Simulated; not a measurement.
# Defects and dopants in La3Al

Calculated with a plane-wave PAW code (scalar-relativistic, PAW set soft_2), not measured. The host crystal, relaxed (Kohn–Sham gap 0.00 eV):

```xyz
8
Lattice="7.0769 0.0000 0.0000 -3.5384 6.1287 0.0000 0.0000 0.0000 5.3729" Properties=species:S:1:pos:R:3 pbc="T T T"
Al    3.5384    2.0429    4.0297
Al    0.0000    4.0858    1.3432
La    0.0000    2.2202    4.0297
La    1.6157    5.0186    4.0297
La   -1.6157    5.0186    4.0297
La    3.5384    3.9085    1.3432
La    1.9228    1.1101    1.3432
La    5.1541    1.1101    1.3432
```

Atoms are relaxed in small periodic supercells at the host's cell. Formation energies are those of the neutral defect, with atoms from and to the elements' standard states and no corrections; they are left out where an element with a U changes, an open 4f shell is known to end too high at times, atoms moved far or the cell holds a carrier in a band. Distances are those to the atoms of the nearest element, out to 1.25 times the shortest (mean and range); atoms of other elements can lie among them. They are left out where the atom moved off its site or the cell is too small to hold the shell. Moments under 0.05 μB aren't shown.

| defect | method | host atoms | formation energy (eV) | moment on the added atom (μB) | nearest element, host → defect (Å) | notes |
| --- | --- | --- | --- | --- | --- | --- |
| Al interstitial | PBEsol | 24 | – | – | – | c d e |
| Mn on an Al site | PBEsol | 24 | 2.18 | 3.84 | 12 La: 3.41 (3.27 to 3.54) → 3.40 (3.24 to 3.56) | b g |
| Eu on a La site | PBEsol | 24 | 0.06 | 6.80 | 8 La: 3.51 (3.23 to 3.85) → 3.52 (3.28 to 3.80) | a d f |

Notes: a, 4f shell without a U, which puts 4f levels too near the Fermi level; b, atoms kept the symmetry of the start, so a distorted state could lie lower; c, most atoms moved far, the host may distort by itself; d, one start alone; e, one start site alone, and another structure may lie lower; f, open f or d shells may hold a state above the lowest; g, state may not be the lowest.

Caveats: small cells.

Wall time of the runs, where recorded: PBEsol single point (3 runs, 24 atoms), 2.1 to 11 s each; PBEsol cell relaxation (3 runs, 8 atoms), 7.4 to 26 s each; PBEsol relaxation (3 runs, 24 to 25 atoms), 2.3 to 5.7 min each. They ran on 8 threads of various AMD EPYC and Arm Neoverse processors. Launch command: `dft run input.yaml --threads 8 --pin off --max-ram 14336MiB --backend cpu --events-out ev --progress --plain --runs-dir out`. Each time covers all that its run computed. The machines were shared with other jobs. The program was a development build.
